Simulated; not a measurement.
**Calculated ⁸⁷Sr NMR of the central transition for Sr3V2O8**

Cell: an entry of the Crystallography Open Database (COD) whose atoms were relaxed with PBE, the cell held.

```
Sr V O
1.0
     2.81070    1.62276    6.69990
    -2.81070    1.62276    6.69990
     0.00000   -3.24552    6.69990
Sr V O
3 2 8
Direct
  0.00000 0.00000 0.00000
  0.79812 0.79812 0.79812
  0.20188 0.20188 0.20188
  0.59399 0.59399 0.59399
  0.40601 0.40601 0.40601
  0.67854 0.67854 0.67854
  0.32146 0.32146 0.32146
  0.73169 0.23217 0.73169
  0.73169 0.73169 0.23217
  0.23217 0.73169 0.73169
  0.26831 0.76783 0.26831
  0.76783 0.26831 0.26831
  0.26831 0.26831 0.76783
```

Atom numbers follow the list; atoms alike are taken as one site, whose name carries the number of the first.

The numbers come from a DFT calculation (PBE, plane waves and PAW (field gradients read without the response of the frozen cores, which leaves them typically 4 to 6 % off), scalar-relativistic, 420 eV cutoff, Γ-centred 5×5×5 k-points, Fermi–Dirac smearing 0.02 eV).

⁸⁷Sr has I = 9/2 and Q = 305.0 mb (Pyykkö 2018); at 28.2 T its Larmor frequency is ν₀ = 52.2 MHz. Only the quadrupole interaction is simulated: positions count from each site's isotropic chemical shift, and shift anisotropy, dipolar and J coupling are left out.

(1) Give C_Q, η, the quadrupolar product P_Q = |C_Q|(1 + η²/3)^½, the second-order isotropic shift and the breadth of the pattern (static powder) for each Sr site.

Results:

(1) 

| site | first shell | C_Q (MHz) | η | P_Q (MHz) | δ_QIS (ppm) | breadth (kHz) |
| --- | --- | --- | --- | --- | --- | --- |
| Sr1 | 6 O at 2.61 Å | -85.5 | 0.00 | 85.5 | -3724 | 1012 |
| Sr2 | 10 O at 2.40–2.87 Å | -72.5 | 0.00 | 72.5 | -2681 | 729 |

δ_QIS = −(ν_Q²/30ν₀²)[I(I+1) − 3/4](1 + η²/3) × 10⁶ ppm with ν_Q = 3|C_Q|/[2I(2I−1)]; it falls as 1/B₀² in ppm, and the breadth as 1/B₀ in kHz.

An axis of threefold or higher order runs through Sr1 and Sr2, so V_zz lies along it and η is zero.

Without spin–orbit coupling (the program notes it for Sr) the gradients can shift by some per cent, and by up to a factor of two, as the program warns. The database entry as given showed forces above 3 eV/Å or a pressure above 30 GPa, though relaxing it moves no atom far.

The run behind this (13 atoms in its input) took 53 s on one thread of Intel Xeon 6975P-C (Granite Rapids), with a peak memory of 0.59 GiB. Launch command: `dft run input.yaml --threads 1 --pin off --max-ram 3072MiB --backend cpu --events-out ev --progress --plain --runs-dir out`. The host was shared, so the time is rough. The program was a development build.
